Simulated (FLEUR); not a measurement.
# Li (Im-3m) in FLEUR: notebook

Runs on Li. Level: PBEsol. Tasks: band structure, equation of state.

Program: FLEUR MaX-R8.1 (later development tree). These are calculated values, not measurements. Logs are shortened: lines on timing, memory, paths and dates and some standing lists are left out, and cuts for length are marked.

### 1 The structure

The structure is cubic, space group Im-3m (No. 229). The conventional cell has a = 3.509 Å, b = 3.509 Å, c = 3.509 Å, α = 90.00°, β = 90.00°, γ = 90.00°. Around Li (site symmetry m-3m) lie 8 Li at 3.04 Å.

### 2 Band structure, PBEsol

inp.xml reads:

```xml
<?xml version="1.0" encoding="UTF-8" standalone="no"?>
<fleurInput fleurInputVersion="0.39">
   <comment>
      Li                                                                                                  
   </comment>
   <calculationSetup>
      <cutoffs Kmax="4.1" Gmax="12.7" GmaxXC="12.7" numbands="0"/>
      <scfLoop itmax="60" minDistance="0.00001" maxIterBroyd="15" imix="Anderson" alpha="0.05" precondParam="0.0" spinf="2.0" sdNocoIR="T"/>
      <coreElectrons ctail="T" frcor="F" kcrel="0" coretail_lmax="0"/>
      <xcFunctional name="PBEs" relativisticCorrections="F"/>
      <magnetism jspins="1"/>
      <soc l_soc="F" theta="0.0" phi="0.0" spav="F"/>
      <expertModes spex="0" secvar="F"/>
      <geometryOptimization l_f="F" forcealpha="1.0" forcemix="BFGS" epsdisp="0.00001" epsforce="0.00001"/>
      <ldaU l_linMix="F" mixParam="0.05" spinf="1.0"/>
   </calculationSetup>
   <cell>
      <bzIntegration valenceElectrons="3.0" mode="hist" fermiSmearingEnergy="0.00183747">
         <kPointListSelection listName="default-1"/>
         <!-- k-points included here -->
         <xi:include xmlns:xi="http://www.w3.org/2001/XInclude" href="kpts.xml"> </xi:include>
      </bzIntegration>
      <!-- symmetry operations included here -->
      <xi:include xmlns:xi="http://www.w3.org/2001/XInclude" href="sym.xml"> </xi:include>
      <bulkLattice scale="1.0">
         <bravaisMatrix>
            <row-1>   -3.3158079445293898     3.3158079445293898     3.3158079445293898</row-1>
            <row-2>    3.3158079445293898    -3.3158079445293898     3.3158079445293898</row-2>
            <row-3>    3.3158079445293898     3.3158079445293898    -3.3158079445293898</row-3>
         </bravaisMatrix>
      </bulkLattice>
   </cell>
   <atomSpecies>
      <species name="Lithium (Li)" element="Li" atomicNumber="3">
         <mtSphere radius="2.66" gridPoints="879" logIncrement="0.012"/>
         <atomicCutoffs lmax="11" lnonsphr="8"/>
         <electronConfig flipSpins="F">
            <coreConfig></coreConfig>
            <valenceConfig>(1s1/2) (2s1/2)</valenceConfig>
            <stateOccupation state="(2s1/2)" spinUp="0.500000" spinDown="0.500000"/>
         </electronConfig>
         <energyParameters s="2" p="2" d="3" f="4"/>
         <lo type="SCLO" l="0" n="1" eDeriv="0"/>
         <lo type="SCLO" l="1" n="2" eDeriv="2"/>
         <lo type="SCLO" l="2" n="3" eDeriv="2"/>
      </species>
   </atomSpecies>
   <atomGroups>
      <atomGroup species="Lithium (Li)">
         <relPos label="                   1">.0000000000 .0000000000 .0000000000</relPos>
         <force calculate="T" relaxXYZ="TTT"/>
      </atomGroup>
   </atomGroups>
   <output dos="F" band="F" slice="F">
      <checks vchk="F" cdinf="F"/>
      <bandDOS minEnergy="-.5*Htr" maxEnergy="0.5*Htr" sigma="0.015" storeEVData="T"/>
      <vacuumDOS vacdos="F" integ="F" star="F" nstars="0" locx1="0.0" locy1="0.0" locx2="0.0" locy2="0.0" nstm="0" tworkf="0.0"/>
      <unfoldingBand unfoldBand="F" supercellX="1" supercellY="1" supercellZ="1"/>
      <plotting iplot="0" polar="F">
         <plot TwoD="T" vec1="  1.0  0.0  0.0" vec2="  0.0  1.0  0.0" vec3="  0.0  0.0  1.0" zero="  0.0  0.0  0.0" file="plot"/>
      </plotting>
      <chargeDensitySlicing numkpt="0" minEigenval="0.0" maxEigenval="0.0" nnne="0" pallst="F"/>
      <specialOutput eonly="F"/>
      <moessbauerParams electricFieldGradient="T" isomerShift="T" coreHyperfine="T" valenceHyperfine="T"/>
      <magneticCircularDichroism mcd="F" energyLo="-10.0" energyUp="0.0"/>
   </output>
  <!-- We include the file relax.xml here to enable relaxations (see documentation) -->
  <xi:include xmlns:xi="http://www.w3.org/2001/XInclude" href="relax.xml"> <xi:fallback/> </xi:include>
</fleurInput>
```

crystal.txt reads:

```
Li
&input cartesian=F /
-1.7546500000  1.7546500000  1.7546500000
1.7546500000  -1.7546500000  1.7546500000
1.7546500000  1.7546500000  -1.7546500000
1.8897261246
1.0 1.0 1.0

1
3 0.0000000000  0.0000000000  0.0000000000

&kpt div1=11 div2=11 div3=11 gamma=T /
```

inp.xml (bands) reads:

```
<?xml version="1.0" encoding="UTF-8" standalone="no"?>
<fleurInput fleurInputVersion="0.39">
   <comment>
      Li                                                                                                  
   </comment>
   <calculationSetup>
      <cutoffs Kmax="4.1" Gmax="12.7" GmaxXC="12.7" numbands="0"/>
      <scfLoop itmax="60" minDistance="0.00001" maxIterBroyd="15" imix="Anderson" alpha="0.05" precondParam="0.0" spinf="2.0" sdNocoIR="T"/>
      <coreElectrons ctail="T" frcor="F" kcrel="0" coretail_lmax="0"/>
      <xcFunctional name="PBEs" relativisticCorrections="F"/>
      <magnetism jspins="1"/>
      <soc l_soc="F" theta="0.0" phi="0.0" spav="F"/>
      <expertModes spex="0" secvar="F"/>
      <geometryOptimization l_f="F" forcealpha="1.0" forcemix="BFGS" epsdisp="0.00001" epsforce="0.00001"/>
      <ldaU l_linMix="F" mixParam="0.05" spinf="1.0"/>
   </calculationSetup>
   <cell>
      <bzIntegration valenceElectrons="3.0" mode="hist" fermiSmearingEnergy="0.00183747">
         <kPointListSelection listName="path-1"/>
         <!-- k-points included here -->
         <xi:include xmlns:xi="http://www.w3.org/2001/XInclude" href="kpts.xml"> </xi:include>
      </bzIntegration>
      <!-- symmetry operations included here -->
      <xi:include xmlns:xi="http://www.w3.org/2001/XInclude" href="sym.xml"> </xi:include>
      <bulkLattice scale="1.0">
         <bravaisMatrix>
            <row-1>   -3.3158079445293898     3.3158079445293898     3.3158079445293898</row-1>
            <row-2>    3.3158079445293898    -3.3158079445293898     3.3158079445293898</row-2>
            <row-3>    3.3158079445293898     3.3158079445293898    -3.3158079445293898</row-3>
         </bravaisMatrix>
      </bulkLattice>
   </cell>
   <atomSpecies>
      <species name="Lithium (Li)" element="Li" atomicNumber="3">
         <mtSphere radius="2.66" gridPoints="879" logIncrement="0.012"/>
         <atomicCutoffs lmax="11" lnonsphr="8"/>
         <electronConfig flipSpins="F">
            <coreConfig></coreConfig>
            <valenceConfig>(1s1/2) (2s1/2)</valenceConfig>
            <stateOccupation state="(2s1/2)" spinUp="0.500000" spinDown="0.500000"/>
         </electronConfig>
         <energyParameters s="2" p="2" d="3" f="4"/>
         <lo type="SCLO" l="0" n="1" eDeriv="0"/>
         <lo type="SCLO" l="1" n="2" eDeriv="2"/>
         <lo type="SCLO" l="2" n="3" eDeriv="2"/>
      </species>
   </atomSpecies>
   <atomGroups>
      <atomGroup species="Lithium (Li)">
         <relPos label="                   1">.0000000000 .0000000000 .0000000000</relPos>
         <force calculate="T" relaxXYZ="TTT"/>
      </atomGroup>
   </atomGroups>
   <output dos="F" band="T" slice="F">
      <checks vchk="F" cdinf="F"/>
      <bandDOS minEnergy="-.5*Htr" maxEnergy="0.5*Htr" sigma="0.015" storeEVData="T"/>
      <vacuumDOS vacdos="F" integ="F" star="F" nstars="0" locx1="0.0" locy1="0.0" locx2="0.0" locy2="0.0" nstm="0" tworkf="0.0"/>
      <unfoldingBand unfoldBand="F" supercellX="1" supercellY="1" supercellZ="1"/>
      <plotting iplot="0" polar="F">
         <plot TwoD="T" vec1="  1.0  0.0  0.0" vec2="  0.0  1.0  0.0" vec3="  0.0  0.0  1.0" zero="  0.0  0.0  0.0" file="plot"/>
      </plotting>
      <chargeDensitySlicing numkpt="0" minEigenval="0.0" maxEigenval="0.0" nnne="0" pallst="F"/>
      <specialOutput eonly="F"/>
      <moessbauerParams electricFieldGradient="T" isomerShift="T" coreHyperfine="T" valenceHyperfine="T"/>
      <magneticCircularDichroism mcd="F" energyLo="-10.0" energyUp="0.0"/>
   </output>
  <!-- We include the file relax.xml here to enable relaxations (see documentation) -->
  <xi:include xmlns:xi="http://www.w3.org/2001/XInclude" href="relax.xml"> <xi:fallback/> </xi:include>
</fleurInput>
```

Potentials or basis: all-electron, FLAPW.

Command:

```bash
> inpgen -f crystal.txt -profile fastHighL
> # inp.xml edited to the form shown
> fleur_MPI
> fleur_MPI   # second run, on inp.xml (bands)
```

The program printed:

```text
Welcome to FLEUR        (www.flapw.de)
      MaX-Release 8.1          (www.max-centre.eu)

 ========== k-point set info ==========
 Selected k-point list: default-1
 k-point list type: mesh
 11 x 11 x 11
 Number of k points: 56

 ------------Calculation Setup---------------------------
 Number of MPI-tasks      :            1
 Number of PE/node        :            1
 Number of OMP-threads    :            1
 Most efficient MPI parallelization for:
           1           2           4           7           8          14          28          56
 Additional eigenvalue parallelization possible
 Number of basis functions:          192
 Approximate size of matrices (H+S) per k-point:         0.001 GB
 --------------------------------------------------------
Nuclear radius smaller than smallest radial mesh point for atom type 1 -- skipping its core isomer shift
Nuclear radius smaller than smallest radial mesh point for atom type 1 -- skipping its isomer shift
 Iteration:     1   Distance:       0.80415720 me/bohr^3
Nuclear radius smaller than smallest radial mesh point for atom type 1 -- skipping its core isomer shift
Nuclear radius smaller than smallest radial mesh point for atom type 1 -- skipping its isomer shift
 Iteration:     2   Distance:       0.75205332 me/bohr^3
Nuclear radius smaller than smallest radial mesh point for atom type 1 -- skipping its core isomer shift
Nuclear radius smaller than smallest radial mesh point for atom type 1 -- skipping its isomer shift
 Iteration:     3   Distance:       0.05549973 me/bohr^3
Nuclear radius smaller than smallest radial mesh point for atom type 1 -- skipping its core isomer shift
Nuclear radius smaller than smallest radial mesh point for atom type 1 -- skipping its isomer shift
 Iteration:     4   Distance:       0.00381392 me/bohr^3
Nuclear radius smaller than smallest radial mesh point for atom type 1 -- skipping its core isomer shift
Nuclear radius smaller than smallest radial mesh point for atom type 1 -- skipping its isomer shift
 Iteration:     5   Distance:       0.00242439 me/bohr^3
Nuclear radius smaller than smallest radial mesh point for atom type 1 -- skipping its core isomer shift
Nuclear radius smaller than smallest radial mesh point for atom type 1 -- skipping its isomer shift
 Iteration:     6   Distance:       0.00002926 me/bohr^3
Nuclear radius smaller than smallest radial mesh point for atom type 1 -- skipping its core isomer shift
Nuclear radius smaller than smallest radial mesh point for atom type 1 -- skipping its isomer shift
 Iteration:     7   Distance:       0.00003771 me/bohr^3
Nuclear radius smaller than smallest radial mesh point for atom type 1 -- skipping its core isomer shift
Nuclear radius smaller than smallest radial mesh point for atom type 1 -- skipping its isomer shift
 Iteration:     8   Distance:       0.00000049 me/bohr^3

 ********************************************************************
 Run finished successfully
 Stop message:
   all done
 ********************************************************************
```

Run time: 8.4 s. Hardware: 1 thread of Arm Neoverse V1, shared host; peak memory 0.07 GiB.

Results:

| Quantity | Value |
| --- | --- |
| Free energy | -203.0007 eV |
| Band gap along the path | none (metal or under the smearing width) |
| Valence electrons inside the program's atomic spheres | Li 2.50 (radii Li 2.66 bohr) |

Levels at the corners of the path, in eV from the Fermi level:
| point | band 1 | band 2 | band 3 | band 4 | band 5 |
| --- | --- | --- | --- | --- | --- |
| Γ | -46.09 | -3.50 | 14.01 | 14.01 | 14.01 |
| H | -46.06 | 5.29 | 5.29 | 5.29 | 7.47 |
| N | -46.07 | 0.24 | 3.03 | 9.93 | 11.35 |
| Γ | -46.09 | -3.50 | 14.01 | 14.01 | 14.01 |
| P | -46.07 | 3.25 | 3.25 | 3.25 | 7.89 |
| H | -46.06 | 5.29 | 5.29 | 5.29 | 7.47 |
| P | -46.07 | 3.25 | 3.25 | 3.25 | 7.89 |
| N | -46.07 | 0.24 | 3.03 | 9.93 | 11.35 |

### 3 Equation of state, PBEsol, 20.31 Å³/atom (volume scaled by 0.94)

Edit inp.xml of step 2 so:

```diff
@@ -24,3 +24,3 @@
       <xi:include xmlns:xi="http://www.w3.org/2001/XInclude" href="sym.xml"> </xi:include>
-      <bulkLattice scale="1.0">
+      <bulkLattice scale="0.9795861087">
          <bravaisMatrix>
@@ -34,3 +34,3 @@
       <species name="Lithium (Li)" element="Li" atomicNumber="3">
-         <mtSphere radius="2.66" gridPoints="879" logIncrement="0.012"/>
+         <mtSphere radius="2.61" gridPoints="879" logIncrement="0.012"/>
          <atomicCutoffs lmax="11" lnonsphr="8"/>
```

Potentials or basis: all-electron, FLAPW.

Command:

```bash
> inpgen -f crystal.txt -profile fastHighL
> # inp.xml edited to the form shown
> fleur_MPI
```

Run time: 6.7 s. Hardware: 1 thread of Arm Neoverse V1, shared host; peak memory 0.08 GiB.

The run converged. Its results:

* Free energy: -203.0044 eV
* Band gap on the k mesh: none (metal or under the smearing width)
* Valence electrons inside the program's atomic spheres: Li 2.50 (radii Li 2.61 bohr)

### 4 Equation of state, PBEsol, 20.74 Å³/atom (volume scaled by 0.96)

Edit inp.xml of step 3 so:

```diff
@@ -24,3 +24,3 @@
       <xi:include xmlns:xi="http://www.w3.org/2001/XInclude" href="sym.xml"> </xi:include>
-      <bulkLattice scale="0.9795861087">
+      <bulkLattice scale="0.9864848297">
          <bravaisMatrix>
```

Command:

```bash
> inpgen -f crystal.txt -profile fastHighL
> # inp.xml edited to the form shown
> fleur_MPI
```

Run time: 6.8 s. Hardware: 1 thread of Arm Neoverse V1, shared host; peak memory 0.08 GiB.

The run converged. Its results:

| Property | Result |
| --- | --- |
| Free energy | -203.0039 eV |
| Band gap on the k mesh | none (metal or under the smearing width) |
| Valence electrons inside the program's atomic spheres | Li 2.49 (radii Li 2.61 bohr) |

### 5 Equation of state, PBEsol, 21.61 Å³/atom

Edit inp.xml of step 4 so:

```diff
@@ -24,3 +24,3 @@
       <xi:include xmlns:xi="http://www.w3.org/2001/XInclude" href="sym.xml"> </xi:include>
-      <bulkLattice scale="0.9864848297">
+      <bulkLattice scale="1.0000000000">
          <bravaisMatrix>
```

Command:

```bash
> inpgen -f crystal.txt -profile fastHighL
> # inp.xml edited to the form shown
> fleur_MPI
```

Run time: 7 s. Hardware: 1 thread of Arm Neoverse V1, shared host; peak memory 0.08 GiB.

It converged, with:

| Item | Value |
| --- | --- |
| Free energy | -203.0008 eV |
| Band gap on the k mesh | none (metal or under the smearing width) |
| Valence electrons inside the program's atomic spheres | Li 2.47 (radii Li 2.61 bohr) |

### 6 Equation of state, PBEsol, 22.47 Å³/atom (volume scaled by 1.04)

Edit inp.xml of step 5 so:

```diff
@@ -24,3 +24,3 @@
       <xi:include xmlns:xi="http://www.w3.org/2001/XInclude" href="sym.xml"> </xi:include>
-      <bulkLattice scale="1.0000000000">
+      <bulkLattice scale="1.0131594038">
          <bravaisMatrix>
```

Potentials or basis: all-electron, FLAPW.

Command:

```bash
> inpgen -f crystal.txt -profile fastHighL
> # inp.xml edited to the form shown
> fleur_MPI
```

Wall time 7.2 s (1 thread of Arm Neoverse V1, shared host); peak memory 0.08 GiB.

Results (log left out):

| Property | Result |
| --- | --- |
| Free energy | -202.9952 eV |
| Band gap on the k mesh | none (metal or under the smearing width) |
| Valence electrons inside the program's atomic spheres | Li 2.45 (radii Li 2.61 bohr) |

### 7 Equation of state, PBEsol, 22.91 Å³/atom (volume scaled by 1.06)

Edit inp.xml of step 6 so:

```diff
@@ -24,3 +24,3 @@
       <xi:include xmlns:xi="http://www.w3.org/2001/XInclude" href="sym.xml"> </xi:include>
-      <bulkLattice scale="1.0131594038">
+      <bulkLattice scale="1.0196128224">
          <bravaisMatrix>
```

Command:

```bash
> inpgen -f crystal.txt -profile fastHighL
> # inp.xml edited to the form shown
> fleur_MPI
```

It took 7.3 s on 1 thread of Arm Neoverse V1, shared host; peak memory 0.08 GiB.

Results (log left out):

```yaml
Free_energy: -202.9917 eV
Band_gap_on_the_k_mesh: none (metal or under the smearing width)
Valence_electrons_inside_the_program's_atomic_spheres: Li 2.44 (radii Li 2.61 bohr)
```

### 8 Equation of state, PBEsol

Potentials or basis: all-electron, FLAPW.

No new run: the results of the series are fitted here.

What came out:

```yaml
Equilibrium_volume: "20.22 Å³/atom (rough: see the caveat)"
Bulk_modulus: 13.7 GPa (rough)
```

Energy against volume, from the lowest point:
```csv
volume (Å³/atom),energy (meV/atom)
20.312,0.00
20.744,0.54
21.609,3.69
22.473,9.21
22.905,12.74
```

Caveat: the minimum lies near or beyond the end of the volumes run.
